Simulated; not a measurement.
# LaSe (Pm-3m): reference runs

Aim: a first look at LaSe with PBE, on the cell as given and on a disturbed one.

All numbers are computed with an electronic-structure code; they aren't measurements. Logs are shortened: lines on timing, memory, paths and dates and some standing lists are left out, and cuts for length are marked.

**1. The structure**

It takes space group Pm-3m (No. 221, cubic). The conventional cell has a = 3.714 Å, b = 3.714 Å, c = 3.714 Å, α = 90.00°, β = 90.00°, γ = 90.00°. Around La (site symmetry m-3m) lie 8 Se at 3.22 Å. Around Se (site symmetry m-3m) lie 8 La at 3.22 Å.

The cell comes from a database or a generator and needn't be the stable form of this composition.

**2. Single point, PBE**

Input file input.yaml:

```yaml
crystal:
  lattice:
    - [3.713578, 0.0, 0.0]
    - [0.0, 3.713578, 0.0]
    - [0.0, 0.0, 3.713578]
  atoms:
    - { symbol: La, position: [0.0, 0.0, 0.0] }
    - { symbol: Se, position: [0.5, 0.5, 0.5] }
hamiltonian:
  xc: pbe
  pseudopotentials: { kind: paw }
kpoints:
  mp_grid: { grid: [7, 7, 7] }
scf:
  occupations: { method: fermi_dirac, width: 0.05 }
output:
  forces: true
  stress: true
  eigenvalues: true
```

Potentials or basis: built-in PAW.

On the command line:

```sh
$ dft run input.yaml --threads 2 --pin off --max-ram 5120MiB --backend cpu --events-out ev --progress --plain --runs-dir out
```

The program printed:

```text
Warning: RAYON_NUM_THREADS=2 ignored (pool sized by the plan → 2); use --threads N
Engine: dft, aarch64-unknown-linux-gnu
Pseudopotentials: kind: paw
Pseudopotential: La, paw, valence charge 11, recommended cutoff 420 eV (normal), La.paw
Pseudopotential: Se, paw, valence charge 16, recommended cutoff 420 eV (normal), Se.paw
Functional definition: PBE
  parameter kappa = 0.804
  parameter beta = 0.06672455060314922
  exchange = pbe_x(kappa = kappa, mu = beta*pi^2/3)
  correlation = pbe_c(beta = beta)
Crystal: 2 atoms, lattice volume = 51.213 Å³
Basis set: ecut = 420 eV, 1021 PW (Γ), exchange–correlation on 50×50×50 points (8 copies of the dense FFT grid, shifted against one another)
Bands: 18, of which v1, the nominal top of the filled ones, is band 14 counted from 1 (13 counted from 0)
Symmetry: 48 space group operations
Space group: Pm-3m (ITA 221), of the structure as read, at distance tolerance 3.7e-5 Å
k-points: 20 of 343
Non-local potential: La, projectors of the file, l = 0: 3, l = 1: 2, l = 2: 2, l = 3: 3
Non-local potential: Se, projectors of the file, l = 0: 2, l = 1: 2, l = 2: 3, l = 3: 1
PAW form: soft (Blöchl's): semilocal exchange-correlation on the pseudo side does not see the compensation charge
PAW one-centre angular grid: La, 590 points (default); XC on 64 Gauss nodes
PAW one-centre angular grid: Se, 590 points (default); XC on 64 Gauss nodes
Initial density: superposition of atomic densities (neutral atoms: chi_scale 0, normalization atom), corrected by the library's trained network
Initial wavefunctions: pseudopotential atomic-orbital guess
Functional: x = pbe(κ = 0.804, μ = 0.2195149727645171), c = pbe(β = 0.06672455060314922)
SCF iter   1: F=—  HF=-11722.684762 eV  |F-HF|=—  |Δ(HF+E_count)|=         —  Δρ=3.47e-3  dr2=1.35e-2  ethr=1.77e-3  ⟨swp⟩=4.3  Hψ=1414  notcnv=0
preconditioner: auto → Kerker (q_TF=auto, 2.452 Å⁻¹)  [metal: Δε(μ)=0.058 eV  Ē_g=11.396 eV  σ=0.050 eV  W_gap=0.27  n_scr=18 (ndim 8)  ℏωp=20.1 eV  f_vac=0.000  D(μ)=2.45/eV (n_scr^D=26)]
SCF iter   2: F=—  HF=-11722.682338 eV  |F-HF|=—  |Δ(HF+E_count)|=   2.42e-3  Δρ=1.86e-3  dr2=3.62e-3  ethr=5.00e-5  ⟨swp⟩=2.4  Hψ=686  notcnv=0
SCF iter   3: F=—  HF=-11722.681833 eV  |F-HF|=—  |Δ(HF+E_count)|=   5.05e-4  Δρ=6.28e-4  dr2=2.99e-4  ethr=1.34e-5  ⟨swp⟩=2.6  Hψ=578  notcnv=0
SCF iter   4: F=—  HF=-11722.681792 eV  |F-HF|=—  |Δ(HF+E_count)|=   4.09e-5  Δρ=2.74e-4  dr2=3.27e-5  ethr=1.11e-6  ⟨swp⟩=2.0  Hψ=637  notcnv=0
SCF iter   5: F=—  HF=-11722.681884 eV  |F-HF|=—  |Δ(HF+E_count)|=   9.18e-5  Δρ=6.69e-5  dr2=2.07e-6  ethr=1.21e-7  ⟨swp⟩=2.5  Hψ=635  notcnv=0
SCF iter   6: F=-11722.681885 eV  HF=-11722.681885 eV  |F-HF|=2.22e-8  |Δ(HF+E_count)|=   6.15e-7  Δρ=1.08e-5  dr2=4.07e-8  ethr=3.70e-10  ⟨swp⟩=5.0  Hψ=1800  notcnv=0
SCF 1 converged in 6 iterations: F = -11722.681885 eV  dr2 = 4.07e-8
SCF converged after 6 iterations
Free energy (F): -11722.681885 eV
Harris-Foulkes:  -11722.681885 eV  (|F-HF|=2.22e-8)
Internal energy: -11722.662665 eV  (E = F + TS)
E sigma→0 (E₀):  -11722.672275 eV
Entropy (-TS):   -0.019219 eV (-9.610 meV/atom)
Fermi energy:    13.252140 eV
--- Per-component energies (eV) ---
  E_band       = -340.183458
  E_kinetic    = 313.462505
  E_local      = -2622.350065  (includes V_loc(G=0)·N_el)
  E_nonlocal   = -500.526588
  E_hartree    = 1280.940394
  E_xc         = -245.256175
  E_vxc        = -248.157974  (∫ρ·V_xc dr)
  E_paw        = -7327.808446  (= ΣΔE_a)
  E_vpaw       = 155.503654  (= ΣTr[D̂ρ^β])
  E_aug_tail   = -0.000631  (compensation charges beyond the density's cutoff)
  E_ewald      = -2621.123659
  E_smearing   = -0.019219  (= −TS)
  E_closure    = -0.000000  (closes the sum)
  Σ components = -11722.681885   (vs F -11722.681885, Δ=0.00e0)
--- Forces (eV/Å), atoms counted from 1 ---
  atom   1  La    -0.00000000     0.00000000     0.00000000
  atom   2  Se     0.00000000    -0.00000000     0.00000000
  max |Σ_I F_I| component: 1.52e-29 eV/Å
--- Stress (GPa, compression-positive) ---
       -0.054045      -0.000000       0.000000
        0.000000      -0.054045       0.000000
        0.000000       0.000000      -0.054045
  P = ⅓ Tr σ = -0.0540 GPa (-0.540 kbar)
--- Band table (eV; the first three rows and the last of 20) ---
  k-point 0: bands = ["-34.8416", "-34.8416", "-34.8416", "-34.8383", "-34.8383", "-19.9677", "-3.3388", "-3.3388", "-3.3388", "-0.7640", "11.1685", "11.1685", "11.1685", "11.8090", "11.8090", "14.7167", "14.7167", "14.7167"]
  k-point 1: bands = ["-34.8417", "-34.8417", "-34.8416", "-34.8383", "-34.8382", "-19.9525", "-3.6289", "-3.3179", "-3.3179", "-0.4908", "10.0289", "11.0214", "11.0214", "11.9445", "12.6751", "14.6584", "14.7145", "14.7145"]
  k-point 2: bands = ["-34.8418", "-34.8418", "-34.8416", "-34.8383", "-34.8378", "-19.9181", "-4.1552", "-3.2702", "-3.2702", "0.0332", "8.5788", "10.6923", "10.6923", "12.3103", "13.9789", "14.4720", "14.7168", "14.7168"]
  k-point 19: bands = ["-34.8420", "-34.8420", "-34.8420", "-34.8371", "-34.8371", "-19.7496", "-3.9169", "-3.8990", "-3.8990", "0.3225", "7.9120", "7.9120", "8.1848", "14.7252", "14.7261", "14.7261", "14.9834", "15.0135"]
```

Wall time 1.1 s (2 threads of Arm Neoverse V1, shared host); peak memory 0.32 GiB.

Results:

```yaml
Free_energy: -11722.6819 eV
Pressure: -0.1 GPa
Band_gap_on_the_k_mesh: none (metal or under the smearing width)
```

The run has no spin-orbit coupling, so splittings on La are missing.

**3. Single point, PBE (atoms moved at random, drawn with an rms of 0.05 Å)**

input.yaml: that of step 2 with these lines changed.

```diff
@@ -6,4 +6,4 @@
   atoms:
-    - { symbol: La, position: [0.0, 0.0, 0.0] }
-    - { symbol: Se, position: [0.5, 0.5, 0.5] }
+    - { symbol: La, position: [-0.001223, -0.003133, 0.00409] }
+    - { symbol: Se, position: [0.502, 0.489882, 0.50582] }
 hamiltonian:
@@ -19 +19,5 @@
   eigenvalues: true
+  write_density: true
+  write_potential: true
+  elf: true
+  volumetric_format: npy
```

Potentials or basis: built-in PAW.

On the command line:

```sh
$ dft run input.yaml --threads 2 --pin off --max-ram 5120MiB --backend cpu --events-out ev --progress --plain --runs-dir out
```

The program printed:

```text
Warning: RAYON_NUM_THREADS=2 ignored (pool sized by the plan → 2); use --threads N
Engine: dft, aarch64-unknown-linux-gnu
Pseudopotentials: kind: paw
Pseudopotential: La, paw, valence charge 11, recommended cutoff 420 eV (normal), La.paw
Pseudopotential: Se, paw, valence charge 16, recommended cutoff 420 eV (normal), Se.paw
Functional definition: PBE
  parameter kappa = 0.804
  parameter beta = 0.06672455060314922
  exchange = pbe_x(kappa = kappa, mu = beta*pi^2/3)
  correlation = pbe_c(beta = beta)
Crystal: 2 atoms, lattice volume = 51.213 Å³
Basis set: ecut = 420 eV, 1021 PW (Γ), exchange–correlation on 50×50×50 points (8 copies of the dense FFT grid, shifted against one another)
Bands: 18, of which v1, the nominal top of the filled ones, is band 14 counted from 1 (13 counted from 0)
Symmetry: 1 space group operations
Space group: P1 (ITA 1), of the structure as read, at distance tolerance 3.7e-5 Å
k-points: 172 of 343 (time reversal used)
Non-local potential: La, projectors of the file, l = 0: 3, l = 1: 2, l = 2: 2, l = 3: 3
Non-local potential: Se, projectors of the file, l = 0: 2, l = 1: 2, l = 2: 3, l = 3: 1
PAW form: soft (Blöchl's): semilocal exchange-correlation on the pseudo side does not see the compensation charge
PAW one-centre angular grid: La, 590 points (default); XC on 64 Gauss nodes
PAW one-centre angular grid: Se, 590 points (default); XC on 64 Gauss nodes
Initial density: superposition of atomic densities (neutral atoms: chi_scale 0, normalization atom), corrected by the library's trained network
Initial wavefunctions: pseudopotential atomic-orbital guess
Functional: x = pbe(κ = 0.804, μ = 0.2195149727645171), c = pbe(β = 0.06672455060314922)
SCF iter   1: F=—  HF=-11722.683577 eV  |F-HF|=—  |Δ(HF+E_count)|=         —  Δρ=3.48e-3  dr2=1.36e-2  ethr=1.77e-3  ⟨swp⟩=4.3  Hψ=12186  notcnv=0
preconditioner: auto → Kerker (q_TF=auto, 2.452 Å⁻¹)  [metal: Δε(μ)=0.057 eV  Ē_g=11.396 eV  σ=0.050 eV  W_gap=0.27  n_scr=18 (ndim 8)  ℏωp=20.1 eV  f_vac=0.000  D(μ)=2.45/eV (n_scr^D=26)]
SCF iter   2: F=—  HF=-11722.681108 eV  |F-HF|=—  |Δ(HF+E_count)|=   2.47e-3  Δρ=1.86e-3  dr2=3.60e-3  ethr=5.04e-5  ⟨swp⟩=2.5  Hψ=6052  notcnv=0
SCF iter   3: F=—  HF=-11722.680605 eV  |F-HF|=—  |Δ(HF+E_count)|=   5.03e-4  Δρ=6.34e-4  dr2=3.12e-4  ethr=1.33e-5  ⟨swp⟩=2.7  Hψ=5077  notcnv=0
SCF iter   4: F=—  HF=-11722.680561 eV  |F-HF|=—  |Δ(HF+E_count)|=   4.49e-5  Δρ=2.76e-4  dr2=3.34e-5  ethr=1.15e-6  ⟨swp⟩=2.0  Hψ=5433  notcnv=0
SCF iter   5: F=—  HF=-11722.680627 eV  |F-HF|=—  |Δ(HF+E_count)|=   6.66e-5  Δρ=6.78e-5  dr2=2.11e-6  ethr=1.24e-7  ⟨swp⟩=2.4  Hψ=5455  notcnv=0
SCF iter   6: F=-11722.680628 eV  HF=-11722.680628 eV  |F-HF|=2.07e-8  |Δ(HF+E_count)|=   6.24e-7  Δρ=1.09e-5  dr2=4.21e-8  ethr=3.70e-10  ⟨swp⟩=8.2  Hψ=22728  notcnv=0
SCF 1 converged in 6 iterations: F = -11722.680628 eV  dr2 = 4.21e-8
SCF converged after 6 iterations
Free energy (F): -11722.680628 eV
Harris-Foulkes:  -11722.680628 eV  (|F-HF|=2.07e-8)
Internal energy: -11722.661385 eV  (E = F + TS)
E sigma→0 (E₀):  -11722.671006 eV
Entropy (-TS):   -0.019243 eV (-9.621 meV/atom)
Fermi energy:    13.252244 eV
--- Per-component energies (eV) ---
  E_band       = -340.184619
  E_kinetic    = 313.472069
  E_local      = -2622.532734  (includes V_loc(G=0)·N_el)
  E_nonlocal   = -500.527334
  E_hartree    = 1281.028959
  E_xc         = -245.259562
  E_vxc        = -248.162413  (∫ρ·V_xc dr)
  E_paw        = -7327.807356  (= ΣΔE_a)
  E_vpaw       = 155.505276  (= ΣTr[D̂ρ^β])
  E_aug_tail   = -0.000628  (compensation charges beyond the density's cutoff)
  E_ewald      = -2621.034798
  E_smearing   = -0.019243  (= −TS)
  E_closure    = 0.000000  (closes the sum)
  Σ components = -11722.680628   (vs F -11722.680628, Δ=0.00e0)
--- Forces (eV/Å), atoms counted from 1 ---
  atom   1  La     0.03516232    -0.07607217     0.01888067
  atom   2  Se    -0.03514849     0.07604211    -0.01887261
  max |Σ_I F_I| component: 3.01e-5 eV/Å
--- Stress (GPa, compression-positive) ---
       -0.034113      -0.016294       0.004040
       -0.016294      -0.039127      -0.008749
        0.004040      -0.008749      -0.033171
  P = ⅓ Tr σ = -0.0355 GPa (-0.355 kbar)
--- Band table (eV; the first three rows and the last of 172) ---
  k-point 0: bands = ["-34.8419", "-34.8418", "-34.8418", "-34.8385", "-34.8385", "-19.9672", "-3.3390", "-3.3385", "-3.3384", "-0.7636", "11.1540", "11.1652", "11.1679", "11.8117", "11.8248", "14.7172", "14.7172", "14.7173"]
  k-point 1: bands = ["-34.8419", "-34.8419", "-34.8418", "-34.8385", "-34.8384", "-19.9520", "-3.6289", "-3.3178", "-3.3175", "-0.4903", "10.0279", "11.0147", "11.0208", "11.9520", "12.6757", "14.6589", "14.7150", "14.7151"]
  k-point 2: bands = ["-34.8420", "-34.8420", "-34.8418", "-34.8385", "-34.8380", "-19.9176", "-4.1554", "-3.2700", "-3.2698", "0.0336", "8.5787", "10.6909", "10.6916", "12.3121", "13.9789", "14.4724", "14.7173", "14.7174"]
  k-point 171: bands = ["-34.8421", "-34.8421", "-34.8419", "-34.8383", "-34.8376", "-19.8615", "-4.3666", "-3.4156", "-3.3726", "0.2887", "8.1847", "9.6852", "10.6908", "13.3258", "14.3998", "14.5748", "14.5903", "14.8084"]
```

rho_z.tsv:

```text
# z_ang	rho[e/angstrom^3]
# format = dft-planar-average/11
# lattice	3.713578000	0.000000000	0.000000000
# lattice	0.000000000	3.713578000	0.000000000
# lattice	0.000000000	0.000000000	3.713578000
# sites	2
# site	57	-0.004541706	-0.011634640	0.015188534
# site	34	1.864216156	1.819215018	1.878402024
0.000000	4.623347e-1
0.148543	4.570608e-1
0.297086	4.396527e-1
0.445629	4.099622e-1
0.594172	3.683879e-1
0.742716	3.209040e-1
[... 17 lines left out ...]
3.416492	4.353545e-1
3.565035	4.548124e-1
```

Run time: 13 s. Hardware: 2 threads of Arm Neoverse V1, shared host; peak memory 0.47 GiB.

Results:

| Quantity | Value |
| --- | --- |
| Free energy | -11722.6806 eV |
| Pressure | 0.0 GPa |
| Largest force | 0.086 eV/Å |
| Band gap on the k mesh | none (metal or under the smearing width) |

Forces on the atoms (eV/Å):
```
La   0.035 -0.076  0.019
Se  -0.035  0.076 -0.019
```

The run has no spin-orbit coupling, so splittings on La are missing.
